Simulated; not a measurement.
Method: DFT PBE, scalar-relativistic, plane waves, PAW. All cells share a 420 eV cutoff and Γ-centred k meshes spaced at most 0.3 Å⁻¹ (0.19 for metals, 2π included).

These are static lattice energies at zero pressure. Only the structures computed here compete, so a lower one can exist. Weakly bound directions are ill-defined at this level, which has no dispersion term (MgI2 P-3m1, MgI2 R-3m, MgI2 R3m). Spin–orbit coupling is left out. No run is spin-polarised.

5 distinct structures were compared, and only named types are asked about.

Task: Which is lower for MgI₂, the cadmium chloride or the 3R molybdenite structure, and by how much?

Result: The cadmium chloride structure, by 159 meV/atom. It takes 40.2 Å³/atom against 39.4.

Task: Which is lower for MgI₂, the cadmium iodide or the 3R molybdenite structure, and by how much?

Result: The cadmium iodide structure, by 159 meV/atom. It takes 40.2 Å³/atom against 39.4.

Time and hardware: 7 of the runs behind this (PBE cell relaxation) took 6 s to 6.9 min of wall time each (median 16 s), on 1 to 4 threads of Arm Neoverse V1 or Intel Xeon 6975P-C (Granite Rapids), where recorded. Some shared hosts; development build.
